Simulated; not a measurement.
# CuO (Cc): further runs

One crystal, CuO, is run at these levels: BLYP; tasks: single point, equation of state.

Program: an electronic-structure code. These are calculated values, not measurements. Logs are shortened: lines on timing, memory, paths and dates and some standing lists are left out, and cuts for length are marked.

## Step 1: Starting point

It takes space group Cc (No. 9, monoclinic). Conventional cell: a = 4.689 Å, b = 3.427 Å, c = 5.132 Å, α = 90.00°, β = 99.65°, γ = 90.00°. Around Cu (site symmetry 1) lie 4 O at 1.91 to 2.02 Å. Around O (site symmetry 1) lie 4 Cu at 1.91 to 2.02 Å.

## Step 2: Single point, BLYP, 9.55 Å³/atom (volume scaled by 0.94)

input.yaml reads:

```yaml
crystal:
  lattice:
    - [2.2967863347, -1.6784226623, 0.0]
    - [2.2967863347, 1.6784226623, 0.0]
    - [-0.8429827377, 0.0, 4.9561566325]
  atoms:
    - { symbol: Cu, position: [0.0032, 0.4968, 0.0] }
    - { symbol: Cu, position: [0.4968, 0.0032, 0.5] }
    - { symbol: O, position: [0.5714, 0.4056, 0.2537] }
    - { symbol: O, position: [0.4056, 0.5714, 0.7537] }
hamiltonian:
  xc: blyp
  pseudopotentials: { kind: paw }
kpoints:
  mp_grid: { grid: [10, 10, 5] }
scf:
  occupations: { method: fermi_dirac, width: 0.05 }
output:
  forces: true
  stress: true
  eigenvalues: true
```

Potentials or basis: built-in PAW.

Started as:

```
dft run input.yaml --threads 2 --pin off --max-ram 5632MiB --backend cpu --events-out ev --progress --plain --runs-dir out
```

Standard output:

```text
Warning: RAYON_NUM_THREADS=2 ignored (pool sized by the plan → 2); use --threads N
Engine: dft, aarch64-unknown-linux-gnu
Pseudopotentials: kind: paw
Pseudopotential: Cu, paw, valence charge 19, recommended cutoff 420 eV (normal), Cu.paw
Pseudopotential: O, paw, valence charge 6, recommended cutoff 420 eV (normal), O.paw
Functional definition: BLYP
  parameter beta = 0.0042
  parameter a = 0.04918
  parameter b = 0.132
  parameter c = 0.2533
  parameter d = 0.349
  exchange = b88_x(beta = beta)
  correlation = lyp_c(a = a, b = b, c = c, d = d)
Crystal: 4 atoms, lattice volume = 38.212 Å³
Basis set: ecut = 420 eV, 759 PW (Γ), exchange–correlation on 40×40×72 points (8 copies of the dense FFT grid, shifted against one another)
Bands: 30, of which v1, the nominal top of the filled ones, is band 25 counted from 1 (24 counted from 0)
Symmetry: 2 space group operations
Space group: Cc (ITA 9), of the structure as read, at distance tolerance 3.4e-5 Å
k-points: 141 of 500 (time reversal used)
Non-local potential: Cu, projectors of the file, l = 0: 3, l = 1: 2, l = 2: 3, l = 3: 1
Non-local potential: O, projectors of the file, l = 0: 2, l = 1: 2, l = 2: 1
PAW form: soft (Blöchl's): semilocal exchange-correlation on the pseudo side does not see the compensation charge
PAW frozen core: Cu, regenerated for the run's functional, and the local potential with it (the file was generated under x = pbe(κ = 0.804, μ = 0.2195149727645171), c = pbe(β = 0.06672455060314922))
PAW frozen core: O, regenerated for the run's functional, and the local potential with it (the file was generated under x = pbe(κ = 0.804, μ = 0.2195149727645171), c = pbe(β = 0.06672455060314922))
PAW one-centre angular grid: Cu, 590 points (default); XC on 64 Gauss nodes
PAW one-centre angular grid: O, 110 points (default); XC on 64 Gauss nodes
Initial density: superposition of atomic densities (neutral atoms: chi_scale 0, normalization atom), corrected by the library's trained network
Initial wavefunctions: pseudopotential atomic-orbital guess
Functional: x = b88, c = lyp
SCF iter   1: F=—  HF=-14404.199630 eV  |F-HF|=—  |Δ(HF+E_count)|=         —  Δρ=2.16e-2  dr2=1.22e-1  ethr=1.77e-3  ⟨swp⟩=5.8  Hψ=14771  notcnv=0
preconditioner: auto → Kerker (q_TF=auto, 2.853 Å⁻¹)  [metal: Δε(μ)=0.018 eV  Ē_g=11.849 eV  σ=0.050 eV  W_gap=0.09  n_scr=20 (ndim 8)  ℏωp=35.0 eV  f_vac=0.000  D(μ)=2.28/eV (n_scr^D=26)]
SCF iter   2: F=—  HF=-14404.173379 eV  |F-HF|=—  |Δ(HF+E_count)|=   2.63e-2  Δρ=9.00e-3  dr2=2.48e-2  ethr=2.44e-4  ⟨swp⟩=2.2  Hψ=6391  notcnv=0
SCF iter   3: F=—  HF=-14404.167867 eV  |F-HF|=—  |Δ(HF+E_count)|=   5.51e-3  Δρ=2.18e-3  dr2=1.61e-3  ethr=4.96e-5  ⟨swp⟩=2.1  Hψ=7100  notcnv=0
SCF iter   4: F=—  HF=-14404.167626 eV  |F-HF|=—  |Δ(HF+E_count)|=   2.41e-4  Δρ=1.12e-3  dr2=3.75e-4  ethr=3.22e-6  ⟨swp⟩=2.1  Hψ=6165  notcnv=0
SCF iter   5: F=—  HF=-14404.167654 eV  |F-HF|=—  |Δ(HF+E_count)|=   2.81e-5  Δρ=2.30e-4  dr2=1.78e-5  ethr=7.50e-7  ⟨swp⟩=2.1  Hψ=6226  notcnv=0
SCF iter   6: F=—  HF=-14404.167664 eV  |F-HF|=—  |Δ(HF+E_count)|=   1.04e-5  Δρ=4.18e-5  dr2=4.13e-7  ethr=3.56e-8  ⟨swp⟩=2.0  Hψ=6141  notcnv=0
SCF iter   7: F=—  HF=-14404.167665 eV  |F-HF|=—  |Δ(HF+E_count)|=   4.04e-7  Δρ=2.10e-5  dr2=1.38e-7  ethr=2.00e-10  ⟨swp⟩=5.0  Hψ=17804  notcnv=0
SCF iter   8: F=-14404.167665 eV  HF=-14404.167665 eV  |F-HF|=7.21e-9  |Δ(HF+E_count)|=   3.79e-8  Δρ=3.59e-6  dr2=4.56e-9  ethr=2.00e-10  ⟨swp⟩=4.4  Hψ=14934  notcnv=0
SCF 1 converged in 8 iterations: F = -14404.167665 eV  dr2 = 4.56e-9
SCF converged after 8 iterations
Free energy (F): -14404.167665 eV
Harris-Foulkes:  -14404.167665 eV  (|F-HF|=7.21e-9)
Internal energy: -14404.149482 eV  (E = F + TS)
E sigma→0 (E₀):  -14404.158573 eV
Entropy (-TS):   -0.018183 eV (-4.546 meV/atom)
Fermi energy:    13.814784 eV
--- Per-component energies (eV) ---
  E_band       = -788.761891
  E_kinetic    = 949.375572
  E_local      = -9444.644338  (includes V_loc(G=0)·N_el)
  E_nonlocal   = 869.786170
  E_hartree    = 4108.130775
  E_xc         = -322.075480
  E_vxc        = -412.313884  (∫ρ·V_xc dr)
  E_paw        = -3667.089782  (= ΣΔE_a)
  E_vpaw       = -967.228369  (= ΣTr[D̂ρ^β])
  E_aug_tail   = 0.005392  (compensation charges beyond the density's cutoff)
  E_ewald      = -6897.644238
  E_core_change = 0.006447  (= ΣΔE_core)
  E_smearing   = -0.018183  (= −TS)
  E_closure    = -0.000000  (closes the sum)
  Σ components = -14404.167665   (vs F -14404.167665, Δ=0.00e0)
--- Forces (eV/Å), atoms counted from 1 ---
  atom   1  Cu    -0.79653350     0.47135736     0.31980642
  atom   2  Cu    -0.79653350    -0.47135736     0.31980642
  atom   3  O      0.79653080     0.06601361    -0.31980462
  atom   4  O      0.79653080    -0.06601361    -0.31980462
  max |Σ_I F_I| component: 5.40e-6 eV/Å
--- Stress (GPa, compression-positive) ---
       26.816405      -0.000000      -3.842942
       -0.000000      24.204661       0.000000
       -3.842947       0.000000      28.680539
  P = ⅓ Tr σ = 26.5672 GPa (265.672 kbar)
--- Band table (eV; the first three rows and the last of 141) ---
  k-point 0: bands = ["-98.8410", "-98.8400", "-56.4684", "-56.4679", "-56.4417", "-56.4292", "-56.0267", "-56.0261", "-6.6457", "-5.1567", "5.0931", "7.7781", "8.1498", "10.0767", "10.1833", "10.2515", "10.4261", "10.7578", "10.8464", "11.0039", "11.2320", "11.3425", "11.4401", "11.9571", "14.0166", "14.7763", "15.8696", "20.1751", "22.3216", "27.4461"]
  k-point 1: bands = ["-98.8409", "-98.8401", "-56.4683", "-56.4679", "-56.4405", "-56.4304", "-56.0267", "-56.0262", "-6.5271", "-5.3305", "5.4952", "7.8703", "8.1771", "9.4315", "9.8230", "9.9273", "10.5482", "10.6890", "11.0152", "11.0723", "11.2878", "11.4918", "11.7644", "11.8559", "13.9722", "14.6169", "16.3948", "19.6195", "23.1669", "27.4953"]
  k-point 2: bands = ["-98.8406", "-98.8403", "-56.4682", "-56.4680", "-56.4374", "-56.4336", "-56.0265", "-56.0263", "-6.1981", "-5.7458", "6.5633", "7.9005", "8.1084", "8.3952", "9.3930", "9.4270", "10.7043", "10.7853", "11.1106", "11.1604", "11.2549", "11.4752", "12.0197", "12.1527", "13.9427", "14.2322", "17.4955", "18.6272", "24.9010", "26.8514"]
  k-point 140: bands = ["-98.8387", "-98.8385", "-56.4865", "-56.4849", "-56.4349", "-56.4326", "-56.0379", "-56.0367", "-5.0839", "-4.9767", "6.4630", "7.0035", "7.6747", "7.7620", "8.2035", "8.5941", "10.6577", "10.9722", "11.2942", "11.3148", "11.8713", "11.8854", "12.3062", "12.4346", "13.1094", "13.8034", "18.5320", "19.7329", "22.7841", "23.5414"]
```

Wall time 8 s (2 threads of Arm Neoverse V1, shared host); peak memory 0.38 GiB.

What came out:

| Quantity | Value |
| --- | --- |
| Free energy | -14404.1677 eV |
| Pressure | 26.6 GPa |
| Largest force | 0.979 eV/Å |
| Band gap on the k mesh | none (metal or under the smearing width) |

Caveat: the pressure holds a Pulay correction of +0.9 GPa for the finite cutoff; the run has no spin polarisation; semilocal functionals often make such compounds metallic where correlation or magnetic order opens a gap, which also shifts bond lengths; the PAW data sets come from PBE, with cores solved anew for the run's functional, which leaves a small shift of forces and pressure.

## Step 3: Single point, BLYP, 9.76 Å³/atom (volume scaled by 0.96)

input.yaml: that of step 2 with these lines changed.

```diff
@@ -2,5 +2,5 @@
   lattice:
-    - [2.2967863347, -1.6784226623, 0.0]
-    - [2.2967863347, 1.6784226623, 0.0]
-    - [-0.8429827377, 0.0, 4.9561566325]
+    - [2.3129614193, -1.6902429297, 0.0]
+    - [2.3129614193, 1.6902429297, 0.0]
+    - [-0.8489194314, 0.0, 4.991060294]
   atoms:
```

Potentials or basis: built-in PAW.

Started as:

```
dft run input.yaml --threads 2 --pin off --max-ram 5632MiB --backend cpu --events-out ev --progress --plain --runs-dir out
```

Run time: 8.1 s. Hardware: 2 threads of Arm Neoverse V1, shared host; peak memory 0.38 GiB.

It converged, with:

| Item | Value |
| --- | --- |
| Free energy | -14404.2891 eV |
| Pressure | 21.3 GPa |
| Largest force | 0.908 eV/Å |
| Band gap on the k mesh | none (metal or under the smearing width) |

Caveat: the pressure holds a Pulay correction of +0.9 GPa for the finite cutoff; the run has no spin polarisation; semilocal functionals often make such compounds metallic where correlation or magnetic order opens a gap, which also shifts bond lengths; the PAW data sets come from PBE, with cores solved anew for the run's functional, which leaves a small shift of forces and pressure.

## Step 4: Single point, BLYP, 9.96 Å³/atom (volume scaled by 0.98)

input.yaml: that of step 3 with these lines changed.

```diff
@@ -2,5 +2,5 @@
   lattice:
-    - [2.3129614193, -1.6902429297, 0.0]
-    - [2.3129614193, 1.6902429297, 0.0]
-    - [-0.8489194314, 0.0, 4.991060294]
+    - [2.3289133814, -1.7019001459, 0.0]
+    - [2.3289133814, 1.7019001459, 0.0]
+    - [-0.8547742332, 0.0, 5.0254824872]
   atoms:
```

Started as:

```
dft run input.yaml --threads 2 --pin off --max-ram 5632MiB --backend cpu --events-out ev --progress --plain --runs-dir out
```

It took 8.2 s on 2 threads of Arm Neoverse V1, shared host; peak memory 0.38 GiB.

It converged, with:

```
Free energy            : -14404.3851 eV
Pressure               : 16.6 GPa
Largest force          : 0.841 eV/Å
Band gap on the k mesh : none (metal or under the smearing width)
```

Caveat: the pressure holds a Pulay correction of +0.9 GPa for the finite cutoff; the run has no spin polarisation; semilocal functionals often make such compounds metallic where correlation or magnetic order opens a gap, which also shifts bond lengths; the PAW data sets come from PBE, with cores solved anew for the run's functional, which leaves a small shift of forces and pressure.

## Step 5: Single point, BLYP, 10.16 Å³/atom

input.yaml: that of step 4 with these lines changed.

```diff
@@ -2,5 +2,5 @@
   lattice:
-    - [2.3289133814, -1.7019001459, 0.0]
-    - [2.3289133814, 1.7019001459, 0.0]
-    - [-0.8547742332, 0.0, 5.0254824872]
+    - [2.34464976, -1.71339982, 0.0]
+    - [2.34464976, 1.71339982, 0.0]
+    - [-0.86054991, 0.0, 5.05943948]
   atoms:
@@ -21 +21,5 @@
   eigenvalues: true
+  write_density: true
+  write_potential: true
+  elf: true
+  volumetric_format: npy
```

Started as:

```
dft run input.yaml --threads 2 --pin off --max-ram 5632MiB --backend cpu --events-out ev --progress --plain --runs-dir out
```

It took 12 s on 2 threads of Arm Neoverse V1, shared host; peak memory 0.4 GiB.

The run converged. Its results:

```
Free energy            : -14404.4586 eV
Pressure               : 12.4 GPa
Largest force          : 0.779 eV/Å
Band gap on the k mesh : none (metal or under the smearing width)
```

Caveat: the pressure holds a Pulay correction of +0.9 GPa for the finite cutoff; the run has no spin polarisation; semilocal functionals often make such compounds metallic where correlation or magnetic order opens a gap, which also shifts bond lengths; the PAW data sets come from PBE, with cores solved anew for the run's functional, which leaves a small shift of forces and pressure.

## Step 6: Single point, BLYP, 10.37 Å³/atom (volume scaled by 1.02)

input.yaml: that of step 5 with these lines changed.

```diff
@@ -2,5 +2,5 @@
   lattice:
-    - [2.34464976, -1.71339982, 0.0]
-    - [2.34464976, 1.71339982, 0.0]
-    - [-0.86054991, 0.0, 5.05943948]
+    - [2.3601776944, -1.7247471694, 0.0]
+    - [2.3601776944, 1.7247471694, 0.0]
+    - [-0.8662490821, 0.0, 5.0929466782]
   atoms:
@@ -21,5 +21 @@
   eigenvalues: true
-  write_density: true
-  write_potential: true
-  elf: true
-  volumetric_format: npy
```

Potentials or basis: built-in PAW.

Started as:

```
dft run input.yaml --threads 2 --pin off --max-ram 5632MiB --backend cpu --events-out ev --progress --plain --runs-dir out
```

Run time: 8.3 s. Hardware: 2 threads of Arm Neoverse V1, shared host; peak memory 0.39 GiB.

The run converged. Its results:

```yaml
Free_energy: -14404.5117 eV
Pressure: 8.6 GPa
Largest_force: 0.723 eV/Å
Band_gap_on_the_k_mesh: none (metal or under the smearing width)
```

Caveat: the pressure holds a Pulay correction of +0.8 GPa for the finite cutoff; the run has no spin polarisation; semilocal functionals often make such compounds metallic where correlation or magnetic order opens a gap, which also shifts bond lengths; the PAW data sets come from PBE, with cores solved anew for the run's functional, which leaves a small shift of forces and pressure.

## Step 7: Single point, BLYP, 10.57 Å³/atom (volume scaled by 1.04)

input.yaml: that of step 6 with these lines changed.

```diff
@@ -2,5 +2,5 @@
   lattice:
-    - [2.3601776944, -1.7247471694, 0.0]
-    - [2.3601776944, 1.7247471694, 0.0]
-    - [-0.8662490821, 0.0, 5.0929466782]
+    - [2.375503953, -1.7359471401, 0.0]
+    - [2.375503953, 1.7359471401, 0.0]
+    - [-0.8718742338, 0.0, 5.1260186872]
   atoms:
```

Started as:

```
dft run input.yaml --threads 2 --pin off --max-ram 5632MiB --backend cpu --events-out ev --progress --plain --runs-dir out
```

Run time: 8.4 s. Hardware: 2 threads of Arm Neoverse V1, shared host; peak memory 0.39 GiB.

The run converged. Its results:

- Free energy: -14404.5465 eV
- Pressure: 5.2 GPa
- Largest force: 0.710 eV/Å
- Band gap on the k mesh: none (metal or under the smearing width)

Caveat: the pressure holds a Pulay correction of +0.8 GPa for the finite cutoff; the run has no spin polarisation; semilocal functionals often make such compounds metallic where correlation or magnetic order opens a gap, which also shifts bond lengths; the PAW data sets come from PBE, with cores solved anew for the run's functional, which leaves a small shift of forces and pressure.

## Step 8: Single point, BLYP, 10.77 Å³/atom (volume scaled by 1.06)

input.yaml: that of step 7 with these lines changed.

```diff
@@ -2,5 +2,5 @@
   lattice:
-    - [2.375503953, -1.7359471401, 0.0]
-    - [2.375503953, 1.7359471401, 0.0]
-    - [-0.8718742338, 0.0, 5.1260186872]
+    - [2.3906349594, -1.7470044264, 0.0]
+    - [2.3906349594, 1.7470044264, 0.0]
+    - [-0.8774277226, 0.0, 5.1586693681]
   atoms:
```

Started as:

```
dft run input.yaml --threads 2 --pin off --max-ram 5632MiB --backend cpu --events-out ev --progress --plain --runs-dir out
```

It took 8.5 s on 2 threads of Arm Neoverse V1, shared host; peak memory 0.39 GiB.

Results (log left out):

```
Free energy            : -14404.5650 eV
Pressure               : 2.1 GPa
Largest force          : 0.703 eV/Å
Band gap on the k mesh : none (metal or under the smearing width)
```

Caveat: the pressure holds a Pulay correction of +0.8 GPa for the finite cutoff; the run has no spin polarisation; semilocal functionals often make such compounds metallic where correlation or magnetic order opens a gap, which also shifts bond lengths; the PAW data sets come from PBE, with cores solved anew for the run's functional, which leaves a small shift of forces and pressure.

## Step 9: Equation of state, BLYP

Potentials or basis: built-in PAW.

This step only gathers the single runs of the series.

Results:

- Equilibrium volume: 10.93 Å³/atom (rough: see the caveat)
- Bulk modulus at fixed shape and positions: 144 GPa (rough)

Energy against volume, from the lowest point:
```
volume (Å³/atom)  energy (meV/atom)
           9.553              99.34
           9.756              68.99
           9.959              44.98
          10.163              26.60
          10.366              13.33
          10.569               4.63
          10.772               0.00
```

Caveat: the potentials were made for another functional, which shifts forces and pressure; the minimum lies near or beyond the end of the volumes run; the cell was scaled at fixed shape and fractional positions, which overstates the stiffness of a crystal with free parameters, most of all of layers and chains; the run has no spin polarisation.
